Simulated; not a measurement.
**LaTl3 under changes of volume**

One of the cells (27.631 Å³/atom); the others are scaled copies at fixed shape and fractional positions:

```
CELL_PARAMETERS angstrom
4.79900 0.00000 0.00000
0.00000 4.79900 0.00000
0.00000 0.00000 4.79900
ATOMIC_POSITIONS crystal
Tl 0.50000 0.50000 0.00000
Tl 0.50000 0.00000 0.50000
Tl 0.00000 0.50000 0.50000
La 0.00000 0.00000 0.00000
```

```yaml
Program: an electronic-structure code
Functional: PBE
Potentials_or_basis: built-in PAW
Cutoff: "420 eV (not typed: the program's choice for these potentials)"
k_mesh: 6 × 6 × 6
Occupations: fermi-dirac, width 0.05 eV
Spin: no spin polarisation
```

```csv
volume (Å³/atom),energy over the lowest point (meV/atom),pressure (GPa)
25.973,74.94,7.7
26.525,51.02,6.1
27.078,32.35,4.7
27.631,18.37,3.4
28.183,8.61,2.2
28.736,?,?
29.289,0.00,0.3
```

Task: What does the run at 28.736 Å³/atom give?

Result: Energy over the lowest point 2.63 meV/atom; pressure 1.2 GPa.

Worked out: A Birch-Murnaghan fit of order 3 (a polynomial in V^(-2/3)) to the other rows has its minimum at 29.49 Å³/atom, just outside them, with B0 = V·E''(V) = 45 GPa and B' = 4.9. It gives 2.62 meV/atom at 28.736 Å³/atom, against the run's 2.63, and -dE/dV = 1.2 GPa, against 1.2.

Energies are extrapolated to zero smearing.

Run times: 7 timed runs behind this (PBE single point; inputs of 4 atoms) needed 1.7 to 2.7 s of wall time each (median 2.1 s), on 2 threads of Arm Neoverse V1. Launch command: `dft run input.yaml --threads 2 --pin off --max-ram 5120MiB --backend cpu --events-out ev --progress --plain --runs-dir out`. The hosts were shared, and the program was a development build.
